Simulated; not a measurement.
Runs of the program on Sb2Au. The structure is cubic, space group Fm-3m (No. 225). Conventional cell: a = 6.656 Å, b = 6.656 Å, c = 6.656 Å, α = 90.00°, β = 90.00°, γ = 90.00°. Au (site symmetry m-3m) is surrounded by 8 Sb at 2.88 Å. Around Sb (site symmetry -43m) lie 4 Au at 2.88 Å.

```tsv
task	level	U	cell	cutoff (eV)	hubbard projectors	double counting	gap on the mesh (eV)	pressure (GPa)	relaxed volume (Å³/atom)
relaxation of cell and atoms	r2SCAN	-	relaxed	500	-	-	none	0.0	(a)
projected density of states	r2SCAN+U	Au d U = 3 eV	as given	500	ortho-atomic (the default)	fll (the default)	none	8.5	-
projected density of states	r2SCAN+U	Au d U = 8 eV	as given	500	ortho-atomic (the default)	fll (the default)	none	9.8	-
relaxation of cell and atoms	RPBE	-	relaxed	420	-	-	none	0.0	27.87
projected density of states	r2SCAN+U	Au d U = 5 eV	as given	500	ortho-atomic (the default)	fll (the default)	none	(b)	-
```

Alike in all rows: potentials or basis built-in PAW; no spin polarisation; k mesh 7 × 7 × 7; smearing fermi-dirac 0.05 eV.

**Question.** Estimate the missing entries.

**Answer.** (a) 26.67; (b) 9.0.

Caveats: the PAW data sets come from PBE, with cores solved anew for the run's functional, which leaves a small shift of forces and pressure; U without spin polarisation on a metal has little footing (some runs); the U is typed as a test and isn't derived for this compound (some runs); the density of states is complete only up to the lowest level of the last band computed (some runs); the plane-wave basis is chosen anew once the cell has moved, so the energies of steps on either side of that aren't comparable (some runs).

A k mesh can miss the band edges, and the runs leave out spin-orbit coupling on Au, Sb.

A gap of «none» marks a metal or a gap under the smearing width.

Runs at the PBE level aren't shown here.

Run times: 5 timed runs behind this (inputs of 3 atoms) took 7.1 to 15 s of wall time each (median 8.1 s), on 2 threads of Arm Neoverse V2. Among them: RPBE cell relaxation, 7.1 s; r2SCAN cell relaxation, 15 s. Launch command: `dft run input.yaml --threads 2 --pin off --max-ram 5632MiB --backend cpu --events-out ev --progress --plain --runs-dir out`. This isn't a like-for-like benchmark. The hosts were shared with other jobs. The program was a development build.
